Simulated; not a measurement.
Runs of the program on ZrGa3. Symmetry: I4/mmm, No. 139, tetragonal system. The conventional cell has a = 3.971 Å, b = 3.971 Å, c = 8.729 Å, α = 90.00°, β = 90.00°, γ = 90.00°. Around Zr (site symmetry 4/mmm) lie 12 Ga at 2.81 to 2.95 Å. Around Ga (site symmetry -4m2) lie 8 Ga at 2.81 to 2.95 Å and 4 Zr at 2.95 Å. Around Ga (site symmetry 4/mmm) lie 4 Zr at 2.81 Å and 8 Ga at 2.95 Å.

| level | cutoff (eV) | gap on the mesh (eV) | pressure (GPa) | relaxed volume (Å³/atom) |
| --- | --- | --- | --- | --- |
| BLYP | 420 | none | 0.0 | (b) |
| r2SCAN | 500 | none | 0.0 | 17.19 |
| PBEsol | 420 | none | 0.0 | 16.85 |
| RPBE | 420 | none | 0.0 | 18.07 |
| revPBE | 420 | none | 0.0 | (a) |

Alike in all rows: task relaxation of cell and atoms; potentials or basis built-in PAW; no spin polarisation; cell relaxed; k mesh 9 × 9 × 9; smearing fermi-dirac 0.05 eV.

Question: Fill in the values left out.

Answer: (a) 17.93; (b) 18.74.

Caveats: the plane-wave basis is chosen anew once the cell has moved, so the energies of steps on either side of that aren't comparable; the PAW data sets come from PBE, with cores solved anew for the run's functional, which leaves a small shift of forces and pressure.

A k mesh can miss the band edges, and the runs leave out spin-orbit coupling on Ga, Zr.

A gap of «none» marks a metal or a gap under the smearing width.

Runs at the PBE level aren't shown here.

Wall times with 4 atoms in the input: PBEsol cell relaxation, 30 s; revPBE cell relaxation, 30 s; RPBE cell relaxation, 32 s; BLYP cell relaxation, 50 s; r2SCAN cell relaxation, 64 s. They ran on 2 threads of Arm Neoverse V2. Launch command: `dft run input.yaml --threads 2 --pin off --max-ram 5632MiB --backend cpu --events-out ev --progress --plain --runs-dir out`. This isn't a like-for-like benchmark. The hosts were shared, and the program was a development build.
